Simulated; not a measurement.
(110) slab cut from the bulk of SiC, F-43m (No. 216); the slab's formula is SiC:

```yaml
crystal:
  lattice:
    - [3.09693, 0.00000, 0.00000]
    - [0.00000, 4.37973, 0.00000]
    - [0.00000, 0.00000, 25.83927]
  atoms:
    - { symbol: Si, position: [0.00000, 0.25000, 0.29026] }
    - { symbol: C, position: [0.50000, 0.50000, 0.29026] }
    - { symbol: Si, position: [0.50000, 0.75000, 0.35018] }
    - { symbol: C, position: [0.00000, 0.00000, 0.35018] }
    - { symbol: Si, position: [0.00000, 0.25000, 0.41011] }
    - { symbol: C, position: [0.50000, 0.50000, 0.41011] }
    - { symbol: Si, position: [0.50000, 0.75000, 0.47004] }
    - { symbol: C, position: [0.00000, 0.00000, 0.47004] }
    - { symbol: Si, position: [0.00000, 0.25000, 0.52996] }
    - { symbol: C, position: [0.50000, 0.50000, 0.52996] }
    - { symbol: Si, position: [0.50000, 0.75000, 0.58989] }
    - { symbol: C, position: [0.00000, 0.00000, 0.58989] }
    - { symbol: Si, position: [0.00000, 0.25000, 0.64982] }
    - { symbol: C, position: [0.50000, 0.50000, 0.64982] }
    - { symbol: Si, position: [0.50000, 0.75000, 0.70974] }
    - { symbol: C, position: [0.00000, 0.00000, 0.70974] }
```

Level of theory: DFT PBE, scalar-relativistic, plane waves, PAW. Cutoff 420 eV; k points 9×6×1 on the computed 16-atom cell (Γ-centred); Gaussian smearing, width 0.05 eV; no spin polarisation. A dipole correction removes the field between periodic images along c.

Task: What forces act on the atoms?

Result:
```csv
atom,Fx (eV/Å),Fy (eV/Å),Fz (eV/Å)
Si1,0.000,2.880,1.719
C2,0.000,-1.870,-0.457
Si3,0.000,-0.367,-0.946
C4,0.000,-0.900,-0.420
Si5,0.000,0.395,-0.034
C6,0.000,-0.034,0.226
Si7,0.000,-0.022,-0.045
C8,0.000,-0.083,-0.094
Si9,0.000,-0.022,0.045
C10,0.000,-0.083,0.095
Si11,0.000,0.395,0.034
C12,0.000,-0.034,-0.226
Si13,0.000,-0.367,0.946
C14,0.000,-0.900,0.420
Si15,0.000,2.880,-1.719
C16,0.000,-1.870,0.457
```

Cost: 1 run of about 0.67 core-minutes, on Intel Xeon Platinum 8175M (Skylake/Cascade Lake) (shared hosts).